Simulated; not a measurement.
Calculated ⁵³Cr nuclear quadrupole resonance for MgCrO4

Cell: a refined structure from the COD, taken as it stands.

Space group Cmcm (No. 63); a = 5.4970, b = 8.3680, c = 6.1470 Å.

```csv
site,Wyckoff,site symmetry,x,y,z
Mg,4a,2/m..,0.0000,0.0000,0.0000
Cr,4c,m2m,0.5000,0.8550,0.2500
O5,8f,m..,0.5000,0.7400,0.0300
O9,8g,..m,0.2600,0.9800,0.2500
```

One atom of each set is listed; the run and its k-mesh use a cell of 12 atoms with edges of 5.01, 5.01, 6.15 Å.

The numbers come from a DFT calculation (PBE, plane waves and PAW, scalar-relativistic, 420 eV cutoff, Γ-centred 5×5×4 k-points, Fermi–Dirac smearing 0.02 eV).

⁵³Cr: I = 3/2, Q = -150.0 mb (year-2017 value). Static lattice, zero field.

Problem. Predict the zero-field ⁵³Cr lines of each site.

Solution. For I = 3/2 there is one line, ν = (|C_Q|/2)(1 + η²/3)^½.

| site | atoms | V_zz (10²¹ V/m²) | C_Q (MHz) | η | line frequencies (MHz) |
| --- | --- | --- | --- | --- | --- |
| Cr | 2 | -1.69 | 6.13 | 0.13 | 3.07 |

The largest force is 1.8 eV/Å, so the atoms aren't at the calculated equilibrium and relaxing them would move these values.

The run took 10 s of wall time (9.1 s of CPU time) and 0.58 GiB at its peak, on 1 thread of Intel Xeon 6975P-C (Granite Rapids) (x86_64; 2 cores open to the job, memory cap 2.5 GiB, no GPU), a shared host with a load of 0.3 a core.
